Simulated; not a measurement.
input.yaml for Mg3Fe

```yaml
crystal:
  lattice:
    - [2.933391, 0.0, 0.0]
    - [0.0, 4.669568, 0.0]
    - [0.0, 0.0, 5.148822]
  atoms:
    - { symbol: Mg, position: [0.5, 0.0, 0.663173] }
    - { symbol: Mg, position: [0.5, 0.5, 0.320174] }
    - { symbol: Mg, position: [0.0, 0.5, 0.857841] }
    - { symbol: Fe, position: [0.0, 0.0, 0.158813], spin: 2.62 }
basis:
  ecutwfc: 420
kpoints:
  mp_grid: { grid: [3, 1, 1] }
hamiltonian:
  xc: pbe
scf:
  occupations: { method: gaussian, width: 0.1 }
  lower_state_search: "off"
output:
  forces: true
  stress: true
  eigenvalues: true
  populations: true
magnetization:
  spin_polarized: true
```

Command:

```bash
dft run input.yaml --threads 1 --pin off --max-ram 1331MiB --backend cpu --events-out ev --progress --plain --runs-dir out
```

Output, shortened (HF is the Harris–Foulkes energy, dr2 the density residual in eV):

```text
Pseudopotential: Mg, paw, valence charge 10, recommended cutoff 420 eV (normal)
Pseudopotential: Fe, paw, valence charge 16, recommended cutoff 420 eV (normal)
Crystal: 4 atoms, lattice volume = 70.527 Å³
Basis set: ecut = 420 eV, 1371 PW (Γ), exchange–correlation on 40×64×72 points (8 copies of the dense FFT grid, shifted against one another)
Bands: 30, of which v1, the nominal top of the filled ones, is band 23 counted from 1 (22 counted from 0)
Symmetry: 4 space group operations
Space group: Pmm2 (ITA 25), of the structure as read, at distance tolerance 4.1e-5 Å
k-points: 2 of 3
Initial density: superposition of atomic densities
Starting moments: Σ|m| = 2.62 μB on 1 of 4 sites
SCF iter   1: HF=-10248.371765 eV  Δρ=4.60e-2 (↑3.34e-2 ↓4.60e-2) dr2=9.76e-1  dr2_m=8.51e-1  M=1.375 μB ∫|m|=2.307 μB
spin=Collinear: Resta preconditioning applied to the charge; magnetization (m = ρ↑ − ρ↓) channel mixes plain (no charge-response kernel on spin).
SCF iter   2: HF=-10248.495364 eV  Δρ=3.98e-2 (↑3.98e-2 ↓2.20e-2) dr2=6.49e-1  dr2_m=4.03e-1  M=1.427 μB ∫|m|=2.485 μB
SCF iter   3: HF=-10248.582744 eV  Δρ=3.42e-2 (↑1.24e-2 ↓3.42e-2) dr2=9.76e-1  dr2_m=2.87e-1  M=1.333 μB ∫|m|=2.364 μB
SCF iter   4: HF=-10248.552660 eV  Δρ=1.32e-2 (↑1.32e-2 ↓1.32e-2) dr2=1.32e-2  dr2_m=1.05e-1  M=1.334 μB ∫|m|=2.484 μB
   ...
SCF iter  13: HF=-10248.621864 eV  Δρ=2.99e-5 (↑2.99e-5 ↓1.75e-5) dr2=3.86e-7  dr2_m=2.88e-7  M=1.333 μB ∫|m|=2.603 μB
SCF iter  14: F=-10248.621864 eV  HF=-10248.621864 eV  Δρ=1.32e-5 (↑6.85e-6 ↓1.32e-5) dr2=8.40e-8  dr2_m=5.50e-8  M=1.333 μB ∫|m|=2.604 μB
SCF iter  15: F=-10248.621864 eV  HF=-10248.621865 eV  Δρ=7.68e-6 (↑1.62e-6 ↓7.68e-6) dr2=5.15e-8  dr2_m=9.02e-9  M=1.333 μB ∫|m|=2.604 μB
SCF 1 converged in 15 iterations: F = -10248.621864 eV  dr2 = 5.15e-8
SCF converged after 15 iterations
Magnetization: 1.3333 μB (23.6667 up, 22.3333 down)
Absolute magnetization: 2.6068 μB (∫|ρ↑−ρ↓|, with the PAW one-centre terms)
Per-site moments (μB) at R_I (Å): [(-0.1188, 1.2075), (-0.0632, 1.1533), (-0.0374, 1.1533), (1.7238, 1.1559)]
Free energy (F): -10248.621864 eV
E sigma→0 (E₀):  -10248.621591 eV
Entropy (-TS):   -0.000547 eV (-0.137 meV/atom)
Fermi energy:    8.916268 eV
--- Forces (eV/Å), atoms counted from 1 ---
  atom   1  Mg     0.00000000     0.00000000    -0.02021557
  atom   2  Mg     0.00000000     0.00000000     0.32715477
  atom   3  Mg     0.00000000     0.00000000    -0.21402003
  atom   4  Fe     0.00000000     0.00000000    -0.09296905
--- Stress (GPa, compression-positive) ---
       -4.228052       0.000000       0.000000
        0.000000      -4.137005       0.000000
        0.000000       0.000000      13.740245
  P = ⅓ Tr σ = 1.7917 GPa (17.917 kbar)
```

These settings were drawn at random to show what each does; none of the numbers is a converged property of the crystal.

Of two timed runs behind this (PBE single point; inputs of 4 atoms), the shorter took 6.8 s of wall time and the longer 48 s, on one thread (processor not recorded). The program was a development build.
